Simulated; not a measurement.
A surface is cut from this relaxed crystal of ScRu:

```
Sc Ru
1.0
     3.21068    0.00000    0.00000
     0.00000    3.21068    0.00000
     0.00000    0.00000    3.21068
Sc Ru
1 1
Direct
  0.50000 0.50000 0.50000
  0.00000 0.00000 0.00000
```

Miller indices refer to the conventional cell of Pm-3m (No. 221), a = 3.211 Å, b = 3.211 Å, c = 3.211 Å, α = 90.00°, β = 90.00°, γ = 90.00°.

These are results of DFT PBE, scalar-relativistic, plane waves, PAW, not measurements. Cutoff 420 eV, Gaussian smearing of 0.10 eV, no spin polarisation. A dipole correction acts along the normal.

A relaxed slab with low-index faces, about a nanometre thick, has these properties:

```json
{"Surface energy (mean of both faces)": "2.23 J/m²", "Work function": "4.30 eV (top), 2.99 eV (bottom)", "Dipole of the slab along +c, per cell": "-0.07 e·Å"}
```

Task: Which low-index plane was cut, and which atoms end it?

Result: The (100) plane, with Ru in the top plane and Sc in the bottom one as cut, before relaxation. The planes from bottom to top: Sc, Ru, Sc, Ru, Sc, Ru, Sc, Ru.

In some of the runs charge leaks into the vacuum, so their work functions can be off.

Timing: 4 of the runs behind this (inputs of 2 to 8 atoms) needed 1.8 s to 3.8 min of wall time each, on 1 to 4 threads of Arm Neoverse V1 (where recorded). Some hosts were shared with other jobs. The program was a development build.
